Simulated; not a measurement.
# ThSb: energy and pressure over a range of volumes

One table from this session's results is given with a row withheld; the runs are named, their logs left out.

Method: DFT PBE, scalar-relativistic.

### Starting point

The structure is cubic, space group Fm-3m (No. 225). Conventional cell: a = 6.318 Å, b = 6.318 Å, c = 6.318 Å, α = 90.00°, β = 90.00°, γ = 90.00°. Around Th (site symmetry m-3m) lie 6 Sb at 3.16 Å. Sb (site symmetry m-3m) is surrounded by 6 Th at 3.16 Å.

Structure file:

```cif
data_structure
_symmetry_space_group_name_H-M 'P 1'
_symmetry_Int_Tables_number 1
_cell_length_a 4.4675
_cell_length_b 4.4675
_cell_length_c 4.4675
_cell_angle_alpha 60.000
_cell_angle_beta 60.000
_cell_angle_gamma 60.000
_cell_volume 63.05
loop_
_atom_site_label
_atom_site_type_symbol
_atom_site_fract_x
_atom_site_fract_y
_atom_site_fract_z
_atom_site_occupancy
Th1 Th 0.00000 0.00000 0.00000 1
Sb1 Sb 0.50000 0.50000 0.50000 1
```

The cell is a deposited one (Crystallography Open Database entry 9008745); the temperature and pressure of the measurement aren't taken into account, and nothing was relaxed.

Atoms are numbered in the order of the input: Th1, Sb2.

The first run:

Input file input.yaml:

```yaml
crystal:
  lattice:
    - [0.0, 3.1163055771, 3.1163055771]
    - [3.1163055771, 0.0, 3.1163055771]
    - [3.1163055771, 3.1163055771, 0.0]
  atoms:
    - { symbol: Th, position: [0.0, 0.0, 0.0] }
    - { symbol: Sb, position: [0.5, 0.5, 0.5] }
kpoints:
  mp_grid: { grid: [10, 10, 10] }
scf:
  occupations: { method: fermi_dirac, width: 0.03 }
hamiltonian:
  xc: pbe
  pseudopotentials: { kind: all_electron, lapw: { basis_error: 0.001 } }
output:
  forces: true
  stress: true
  eigenvalues: true
```

Among the steps run: Volume × 0.96, LAPW; Volume × 0.96, PAW; Volume × 0.96, crystal datasets; Volume × 0.98, LAPW; Volume × 0.98, PAW; Volume × 1.02, LAPW; Volume × 1.02, PAW; Volume × 1.04, LAPW; Volume × 1.04, PAW; Volume × 1.04, crystal datasets.

One of the session's tables, all rows but one given; the rest of the session is left out.

It belongs to the step «The equation of state». 

| method | volume (Å³/atom) | pressure (GPa) |
| --- | --- | --- |
| LAPW | 30.264 | 6.04 |
| LAPW | 30.894 | 3.96 |
| LAPW | 31.525 | ? |
| LAPW | 32.155 | 0.42 |
| LAPW | 32.786 | -1.09 |
| PAW | 30.264 | 5.99 |
| PAW | 30.894 | 3.92 |
| PAW | 31.525 | 2.06 |
| PAW | 32.155 | 0.38 |
| PAW | 32.786 | -1.13 |
| crystal datasets | 30.264 | 6.03 |
| crystal datasets | 31.525 | 2.09 |
| crystal datasets | 32.786 | -1.09 |

Q: Estimate the row for LAPW, 31.525 from the others.

The run gave: pressure (GPa): 2.10. In the column «pressure (GPa)» it lies between crystal datasets, 31.525 (2.09) and PAW, 30.894 (3.92).

Caveats from the session: Warnings in the runs' records: gradients without spin orbit, crystal datasets made.

Timing: 13 timed runs behind this (inputs of 2 atoms) took 12 to 46 s of wall time each (median 31 s), on one thread (processor not recorded). The program was a development build.
